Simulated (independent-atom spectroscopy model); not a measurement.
## Data sheet for BaClF from an independent-atom model

Density 4.508 g/cm³ (from a cell in the Crystallography Open Database); formula mass 192 g/mol; mass fractions Ba 71.6 %, Cl 18.5 %, F 9.9 %.

**X-ray optical constants.** Computed refractive index n = 1 − δ + iβ (Henke tables, independent atoms, no near-edge structure). The attenuation length counts photoabsorption alone, and no critical angle is given where β exceeds 0.3 δ.

```csv
hν (eV),δ,β,attenuation length (μm),critical angle (°)
425,2.430e-03,9.299e-04,0.250,–
676.8,8.589e-04,2.451e-04,0.595,2.37
929.7,5.871e-04,4.000e-04,0.265,–
1000,5.494e-04,3.303e-04,0.299,–
1253.6,4.057e-04,1.823e-04,0.432,–
1740,2.369e-04,6.684e-05,0.848,1.25
2984.3,8.206e-05,1.458e-05,2.27,0.734
3550,5.910e-05,7.926e-06,3.51,0.623
8520,1.100e-05,1.198e-06,9.66,0.269
```

The total electron density is 1.16 per Å³.

**Photon attenuation.** Computed as the mass-weighted sum of elemental attenuation coefficients from the Elam tables.

```
hν (keV)  μ/ρ (cm²/g)  half-value layer (mm)  photo (%)  coherent (%)  incoherent (%)
      10        144.6                 0.0106       98.4           1.6             0.0
      15        48.99                 0.0314       96.8           3.0             0.2
   17.48        32.42                 0.0474       95.9           3.8             0.3
      20        22.58                 0.0681       94.9           4.6             0.4
    30.1        7.518                  0.205       90.6           7.9             1.5
   59.54        6.322                  0.243       94.8           3.3             1.9
      77        3.210                  0.479       92.1           4.2             3.7
   122.1       0.9818                   1.57       82.4           6.2            11.4
     200       0.3247                   4.73       61.4           7.6            31.0
     715      0.07268                   21.2        9.9           3.0            87.1
```

**Photoelectron survey.** Simulated survey. Each area is atoms × Dirac-Hartree-Slater cross section × dipole angular factor (unpolarised light) × TPP-2M mean free path, with flat transmission and tabulated elemental binding energies, so there are no chemical shifts. The TPP-2M gap parameter is set to 0, which shortens the paths if the solid is an insulator. Listed are full shells bound by more than 14 eV, with kinetic energy above 150 eV and area above 1 % of the strongest (a doublet is listed only if both partners pass the cuts on binding and kinetic energy, and then whole if its stronger partner passes 1 %); Auger lines and the 2s levels of N, O and F are left out, and shallow levels are bands in real solids.

Conditions: photon energy 1486.7 eV, 45° between source and analyser.

```tsv
binding energy (eV)	assignment	relative intensity
14.8	Ba 5p3/2	2.5
17.0	Ba 5p1/2	1.3
18.0	Cl 3s	1.1
30.3	Ba 5s	1.3
89.9	Ba 4d5/2	22.1
92.6	Ba 4d3/2	15.3
178.6	Ba 4p3/2	15.7
192.0	Ba 4p1/2	7.6
200.0	Cl 2p3/2	9.2
202.0	Cl 2p1/2	4.7
253.5	Ba 4s	6.0
270.0	Cl 2s	8.9
685.4	F 1s	16.7
780.5	Ba 3d5/2	100.0
795.7	Ba 3d3/2	68.2
1063.0	Ba 3p3/2	31.6
1137.0	Ba 3p1/2	12.9
1293.0	Ba 3s	5.8
```
